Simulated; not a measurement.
## BaGa₂H₂: levels along high-symmetry lines

```yaml
crystal:
  lattice:
    - [4.52860, 0.00000, 0.00000]
    - [-2.26430, 3.92188, 0.00000]
    - [0.00000, 0.00000, 4.89910]
  atoms:
    - { symbol: Ba, position: [0.00000, 0.00000, 0.00000] }
    - { symbol: Ga, position: [0.33333, 0.66667, 0.46800] }
    - { symbol: Ga, position: [0.66667, 0.33333, 0.53200] }
    - { symbol: H, position: [0.33333, 0.66667, 0.12320] }
    - { symbol: H, position: [0.66667, 0.33333, 0.87680] }
```

Atom numbers follow the list: Ba1, Ga2, Ga3, H4, H5.

The cell is COD entry 4123998, as deposited and not checked against the literature; nothing was relaxed.

No spin–orbit coupling, which matters for the heavy atoms here.

The calculation used DFT, PBE, all-electron LAPW, scalar-relativistic.

Sampling and basis: a Γ-centred 5×5×4 k mesh, Fermi–Dirac smearing of 0.03 eV, basis error target 1 meV/atom, no spin polarisation; the mesh is coarse along some axis.

Points in fractions of the reciprocal vectors of this cell: Γ (0, 0, 0), M (0.5, 0, 0), K (0.333, 0.333, 0), A (0, 0, 0.5), L (0.5, 0, 0.5), H (0.333, 0.333, 0.5). The path joins them by straight lines in the order Γ–M–K–Γ–A–L–H–A–L; legs that retrace an earlier one aren't tabulated. Energies are in eV from the Fermi level.

**Question.** Is there a gap?

**Answer.** none: bands cross the Fermi level, a metal.

**Question.** List the levels between -14 and 4 eV at the symmetry points.

**Answer.** 
Γ: -13.17, -12.94 (×2), -9.28, -4.67, -3.31, -0.50 (×2), 0.36, 3.58, 3.58 (×2), 3.92 (×2)
M: -13.53, -13.05, -13.02, -7.12, -6.86, -3.10, -2.02, -0.83, -0.17, 1.87, 2.80, 3.01
K: -13.35 (×2), -13.01, -6.77 (×2), -2.87, -2.48 (×2), 1.09 (×2), 3.07
A: -13.47, -12.92 (×2), -8.11, -6.53, -2.38, 0.11, 0.37 (×2), 1.40 (×2), 2.08 (×2), 2.67
L: -13.47, -13.21, -13.00, -7.65, -5.88, -4.01, -3.21, -1.54, 1.82
H: -13.27 (×2), -13.19, -6.89 (×2), -3.48 (×2), -1.73, 3.19, 3.75 (×2)

The run behind this (5 atoms in its input) took 47 s of wall time on 2 threads (processor not recorded). The program was a development build.
